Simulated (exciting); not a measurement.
# BeSe (F-43m) in exciting: notebook, part 2 of 2

exciting sodium. Earlier steps stand in the parts before.

## (3) Real-space fields, HTBS, spin-orbit coupling, no magnetisation

Contents of input.xml:

```xml
<input>
  <title>BeSe</title>
  <structure speciespath="./" tshift="false">
    <crystal scale="6.7747274576">
      <basevect>0.000000000000 0.707106781182 0.707106781182</basevect>
      <basevect>0.707106781182 0.000000000000 0.707106781182</basevect>
      <basevect>0.707106781182 0.707106781182 0.000000000000</basevect>
    </crystal>
    <species speciesfile="Se.xml" rmt="2">
      <atom coord="0.750000000000 0.750000000000 0.750000000000"/>
    </species>
    <species speciesfile="Be.xml" rmt="1.45">
      <atom coord="0.000000000000 0.000000000000 0.000000000000"/>
    </species>
  </structure>
  <groundstate do="fromscratch" ngridk="5 5 5" rgkmax="6" gmaxvr="14" lmaxapw="10" lmaxmat="10" lmaxvr="8" stype="Gaussian" swidth="0.00099958" nempty="20" ValenceRelativity="iora*" epsengy="1e-05" epspot="1e-05" maxscl="60" outputlevel="normal">
    <libxc exchange="XC_GGA_X_HTBS" correlation="XC_GGA_C_PBE"/>
    <spin spinorb="true"/>
  </groundstate>
  <properties>
    <chargedensityplot>
      <plot3d>
        <box grid="18 18 18">
          <origin coord="0 0 0"/>
          <point coord="1 0 0"/>
          <point coord="0 1 0"/>
          <point coord="0 0 1"/>
        </box>
      </plot3d>
    </chargedensityplot>
    <elfplot>
      <plot3d>
        <box grid="18 18 18">
          <origin coord="0 0 0"/>
          <point coord="1 0 0"/>
          <point coord="0 1 0"/>
          <point coord="0 0 1"/>
        </box>
      </plot3d>
    </elfplot>
    <exccplot>
      <plot3d>
        <box grid="18 18 18">
          <origin coord="0 0 0"/>
          <point coord="1 0 0"/>
          <point coord="0 1 0"/>
          <point coord="0 0 1"/>
        </box>
      </plot3d>
    </exccplot>
  </properties>
</input>
```

Potentials or basis: all-electron LAPW+lo, shipped species files, valence relativity iora*.

Command:

```sh
$ OMP_NUM_THREADS=1 exciting_smp
```

INFO.OUT:

```text
================================================================================
EXCITING SODIUM started
[... 10 lines left out ...]

 Lattice vectors (cartesian) :
      0.0000000000      4.7904557259      4.7904557259
      4.7904557259      0.0000000000      4.7904557259
      4.7904557259      4.7904557259      0.0000000000

 Reciprocal lattice vectors (cartesian) :
     -0.6558024608      0.6558024608      0.6558024608
      0.6558024608     -0.6558024608      0.6558024608
      0.6558024608      0.6558024608     -0.6558024608

 Unit cell volume                           :     219.8672212968
 Brillouin zone volume                      :       1.1281818726

 Species :    1 (Se)
     parameters loaded from                 :    Se.xml
     name                                   :    selenium
     nuclear charge                         :     -34.00000000
     electronic charge                      :      34.00000000
     atomic mass                            :  143935.27480000
     muffin-tin radius                      :       2.00000000
     # of radial points in muffin-tin       :     350

     atomic positions (lattice) :
       1 :   0.75000000  0.75000000  0.75000000

 Species :    2 (Be)
     parameters loaded from                 :    Be.xml
     name                                   :    beryllium
     nuclear charge                         :      -4.00000000
     electronic charge                      :       4.00000000
     atomic mass                            :   16428.20279000
     muffin-tin radius                      :       1.45000000
     # of radial points in muffin-tin       :     250

     atomic positions (lattice) :
       1 :   0.00000000  0.00000000  0.00000000

 Total number of atoms per unit cell        :       2

 Spin treatment                             :    spin-polarised
 Spin-orbit coupling is included
 Global magnetic field (cartesian) :        0.00000000   0.00000000   0.00000000
 non-collinear magnetisation

 Number of Bravais lattice symmetries       :      48
 Number of crystal symmetries               :      24

 k-point grid                               :       5    5    5
 Total number of k-points                   :      14
 k-point set is reduced with crystal symmetries

 R^MT_min * |G+k|_max (rgkmax)              :       6.00000000
 Species with R^MT_min                      :       2 (Be)
 Maximum |G+k| for APW functions            :       4.13793103
 Maximum |G| for potential and density      :      14.00000000

 G-vector grid sizes                        :      32    32    32
 Total number of G-vectors                  :   10081

 Maximum angular momentum used for
     APW functions                          :      10
     computing H and O matrix elements      :      10
     potential and density                  :       8
     inner part of muffin-tin               :       2

 Total nuclear charge                       :     -38.00000000
 Total electronic charge                    :      38.00000000
 Total core charge                          :      20.00000000
 Total valence charge                       :      18.00000000

 Number of empty states                     :      20
 Total number of valence states             :      60

 Maximum Hamiltonian size                   :     289
 Maximum number of plane-waves              :     274
 Total number of local-orbitals             :      15

 Exchange-correlation type                  :     100
     libxc; exchange: Haas, Tran, Blaha, and Schwarz; correlation: Perdew, Burke & Ernzerhof (see libxc for references)

 Smearing scheme                            :    Gaussian
 Smearing width                             :       0.00099958

 Using multisecant Broyden potential mixing
[... 16 lines left out ...]
+ SCF iteration number :    1                                                  +
++++++++++++++++++++++++++++++++++++++++++++++++++++++++++++++++++++++++++++++++
 Total energy                               :     -2445.78514760
 _______________________________________________________________
 Fermi energy                               :         0.18033061
 Kinetic energy                             :      2501.71696813
 Coulomb energy                             :     -4857.01877108
 Exchange energy                            :       -88.68076443
 Correlation energy                         :        -1.80258022
 No external B-field energy in total energy

 DOS at Fermi energy (states/Ha/cell)       :         0.00000000

 Electron charges :
     core                                   :        20.00000000
     core leakage                           :         0.00747198
     valence                                :        18.00000000
     interstitial                           :         4.21156936
     charge in muffin-tin spheres :
                  atom     1    Se          :        31.39546001
                  atom     2    Be          :         2.39297063
     total charge in muffin-tins            :        33.78843064
     total charge                           :        38.00000000

 Moments :
     interstitial                 :     0.00000000    -0.00000000    -0.00000000
     moment in muffin-tin spheres :
         atom     1    Se         :     0.00000000    -0.00000000    -0.00000000
         atom     2    Be         :     0.00000000    -0.00000000    -0.00000000
     total moment in muffin-tins  :     0.00000000    -0.00000000    -0.00000000
     total moment                 :     0.00000000    -0.00000000    -0.00000000
[... 880 lines left out ...]
 Electron charges :
     core                                   :        20.00000000
     core leakage                           :         0.00749535
     valence                                :        18.00000000
     interstitial                           :         4.25777431
     charge in muffin-tin spheres :
                  atom     1    Se          :        31.36473070
                  atom     2    Be          :         2.37749498
     total charge in muffin-tins            :        33.74222569
     total charge                           :        38.00000000

 Moments :
     interstitial                 :    -0.00000000     0.00000000    -0.00000000
     moment in muffin-tin spheres :
         atom     1    Se         :    -0.00000000     0.00000000    -0.00000000
         atom     2    Be         :    -0.00000000    -0.00000000     0.00000000
     total moment in muffin-tins  :    -0.00000000    -0.00000000     0.00000000
     total moment                 :    -0.00000000     0.00000000    -0.00000000

 Estimated fundamental gap                  :         0.09348526
        valence-band maximum at    1      0.0000  0.0000  0.0000
     conduction-band minimum at   10      0.4000  0.4000  0.0000

 RMS change in effective potential (target) :  0.850338E-08  ( 0.100000E-04)
 Absolute change in total energy   (target) :  0.392661E-07  ( 0.100000E-04)
 Charge distance                   (target) :  0.106257E-09  ( 0.100000E-04)

++++++++++++++++++++++++++++++++++++++++++++++++++++++++++++++++++++++++++++++++
| Convergency criteria checked for the last 2 iterations                       +
| Convergence targets achieved. Performing final SCF iteration                 +
++++++++++++++++++++++++++++++++++++++++++++++++++++++++++++++++++++++++++++++++
 Total energy                               :     -2444.53636314
 _______________________________________________________________
 Fermi energy                               :         0.19427341
 Kinetic energy                             :      2502.49036058
 Coulomb energy                             :     -4856.56985296
 Exchange energy                            :       -88.65329247
 Correlation energy                         :        -1.80357829
 No external B-field energy in total energy

 DOS at Fermi energy (states/Ha/cell)       :         0.00000000

 Electron charges :
     core                                   :        20.00000000
     core leakage                           :         0.00749535
     valence                                :        18.00000000
     interstitial                           :         4.25777431
     charge in muffin-tin spheres :
                  atom     1    Se          :        31.36473070
                  atom     2    Be          :         2.37749498
     total charge in muffin-tins            :        33.74222569
     total charge                           :        38.00000000

 Moments :
     interstitial                 :     0.00000000    -0.00000000     0.00000000
     moment in muffin-tin spheres :
         atom     1    Se         :    -0.00000000    -0.00000000     0.00000000
         atom     2    Be         :    -0.00000000     0.00000000    -0.00000000
     total moment in muffin-tins  :    -0.00000000     0.00000000     0.00000000
     total moment                 :     0.00000000    -0.00000000     0.00000000

 Estimated fundamental gap                  :         0.09348526
        valence-band maximum at    1      0.0000  0.0000  0.0000
     conduction-band minimum at   10      0.4000  0.4000  0.0000

++++++++++++++++++++++++++++++++++++++++++++++++++++++++++++++++++++++++++++++++
[... 7 lines left out ...]

--------------------------------------------------------------------------------
- CAUTION! Warnings have been written in file WARNING.OUT !                    -
--------------------------------------------------------------------------------
================================================================================
| EXCITING SODIUM stopped                                                      =
================================================================================
```

What came out:

```
Band gap on the k mesh                            : 2.54 eV, indirect (least direct gap 4.40 eV)
All electrons inside the program's atomic spheres : Se 31.36; Be 2.38 (radii Se 2.0, Be 1.45 bohr)
```

Levels at points of the mesh, in eV from the valence-band top:
```
           k point  band 14  band 15  band 16  band 17  band 18  band 19  band 20  band 21  band 22  band 23
(0.00, 0.00, 0.00)    -0.44     0.00     0.00     0.00     0.00     4.40     4.40     4.95     4.95     4.97
```

Caveat: the k mesh is coarse (spacing up to 0.43 Å⁻¹), so the values aren't converged; total energies with spin-orbit coupling aren't reliable in this program, so none is listed and the log's shouldn't be used; an odd mesh through Γ misses points on the zone boundary, where band edges often lie.
